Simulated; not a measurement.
**Relativistic treatment of AgF**

```
Ag F
1.0
     0.00000    2.46089    2.46089
     2.46089    0.00000    2.46089
     2.46089    2.46089    0.00000
Ag F
1 1
Cartesian
  0.0000 0.0000 0.0000
  2.4609 2.4609 2.4609
```

Atoms are numbered in the order listed.

The conventional cell has a = 4.922 Å, b = 4.922 Å, c = 4.922 Å, α = 90.00°, β = 90.00°, γ = 90.00°. Ag (atom 1) has 6 F at 2.46 Å as nearest neighbours. F (atom 2) is surrounded by 6 Ag at 2.46 Å.

Structure from Materials Project entry mp-7592 (possibly hypothetical), not relaxed further.

One fixed cell is solved with r²SCAN by full-potential LAPW under different relativistic treatments. Pressure is positive in compression.

Numerical set-up: a Γ-centred 13×13×13 k mesh, Fermi–Dirac smearing of 0.05 eV, basis error target 0.5 meV/atom, no spin polarisation.

Question: One of the runs gave P (GPa) = 1.50, gap over the k mesh and a high-symmetry path (eV) = 0.83, lowest level at Γ above −25 eV, from the valence-band top or, without a gap, the Fermi level (eV) = -23.08. Which setting was it?
A. non-relativistic
B. scalar-relativistic

Answer: A. The full set:
```json
{"setting": "scalar-relativistic", "P (GPa)": "-0.07", "gap over the k mesh and a high-symmetry path (eV)": "none", "lowest level at Γ above −25 eV, from the valence-band top or, without a gap, the Fermi level (eV)": "-23.69"}
{"setting": "non-relativistic", "P (GPa)": "1.50", "gap over the k mesh and a high-symmetry path (eV)": "0.83", "lowest level at Γ above −25 eV, from the valence-band top or, without a gap, the Fermi level (eV)": "-23.08"}
```

Of two timed runs behind this (inputs of 2 atoms), the shorter took 21 s of wall time and the longer 27 s, on one thread (processor not recorded). The program was a development build.
